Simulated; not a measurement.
Write the native input for the program that does the following.

```
Task                                : band structure
Functional                          : PBE0
Potentials or basis                 : built-in PAW
Cutoff                              : 420 eV (not typed: the program's choice for these potentials)
k mesh                              : 4 × 4 × 4
Occupations                         : fermi-dirac, width 0.05 eV
Spin                                : no spin polarisation
Path                                : [["G", "X", "W", "K", "G", "L", "U", "W", "L", "K"], ["U", "X"]]
Points for each segment of the path : 4
```

The system is K2Se.

```
CELL_PARAMETERS angstrom
0.00000 3.83800 3.83800
3.83800 0.00000 3.83800
3.83800 3.83800 0.00000
ATOMIC_POSITIONS crystal
Se 0.00000 0.00000 0.00000
K 0.75000 0.75000 0.75000
K 0.25000 0.25000 0.25000
```

One way to write it, as run:

input

```
crystal:
  lattice:
    - [0.0, 3.838, 3.838]
    - [3.838, 0.0, 3.838]
    - [3.838, 3.838, 0.0]
  atoms:
    - { symbol: Se, position: [0.0, 0.0, 0.0] }
    - { symbol: K, position: [0.75, 0.75, 0.75] }
    - { symbol: K, position: [0.25, 0.25, 0.25] }
hamiltonian:
  xc: pbe0
  pseudopotentials: { kind: paw }
kpoints:
  mp_grid: { grid: [4, 4, 4] }
  band_path:
    path:
      - [[0.0, 0.0, 0.0], [0.5, 0.0, 0.5], [0.5, 0.25, 0.75], [0.375, 0.375, 0.75], [0.0, 0.0, 0.0], [0.5, 0.5, 0.5], [0.625, 0.25, 0.625], [0.5, 0.25, 0.75], [0.5, 0.5, 0.5], [0.375, 0.375, 0.75]]
      - [[0.625, 0.25, 0.625], [0.5, 0.0, 0.5]]
    npoints: 4
scf:
  occupations: { method: fermi_dirac, width: 0.05 }
  n_extra_bands: 7
output:
  forces: true
  stress: true
  eigenvalues: true
  fatbands: false
```

It gave:

- Pressure: 0.2 GPa
- Band gap on the k mesh: 3.69 eV, indirect (least direct gap 3.81 eV)
- Band gap along the path: 3.69 eV, indirect (least direct gap 3.81 eV)

Caveat: the PAW data sets come from PBE, with cores solved anew for the run's functional, which leaves a small shift of forces and pressure; the thresholds are loose for stress.

Wall time 33 s on 1 × NVIDIA H100 80GB HBM3 with 2 threads of AMD EPYC 7R13 Processor (Zen 3) (shared host), peak memory 2 GiB.
